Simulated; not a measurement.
MnHg (space group Pm-3m) relaxed with several functionals (plane waves to 420 eV, scalar-relativistic PAW, no spin-orbit coupling, symmetry kept). The database cell has 18.21 Å³/atom; its temperature or method isn't stated, so the comparison with it is no error of the functional. Collinear spin.

| functional | conventional cell | V (Å³/atom) | against the database cell (%) | gap on mesh (eV) | largest moment (μB) |
| --- | --- | --- | --- | --- | --- |
| PBE | a = 3.324 Å, b = 3.324 Å, c = 3.324 Å, α = 90.00°, β = 90.00°, γ = 90.00° | 18.37 | 0.8 | 0.00 | 3.91 |
| PBEsol | a = 3.240 Å, b = 3.240 Å, c = 3.240 Å, α = 90.00°, β = 90.00°, γ = 90.00° | 17.00 | -6.7 | 0.00 | 3.67 |
| PBE+D3(BJ) | a = 3.271 Å, b = 3.271 Å, c = 3.271 Å, α = 90.00°, β = 90.00°, γ = 90.00° | 17.49 | -4.0 | 0.00 | 3.77 |

Only parallel moments were tried here.

Cost: 3 of the runs behind this (inputs of 2 atoms) took 75 s to 1.9 min of wall time each, on one thread of Intel Xeon at 2.5 GHz (Skylake/Cascade Lake). The hosts were shared, so the times are rough. The program was a development build.
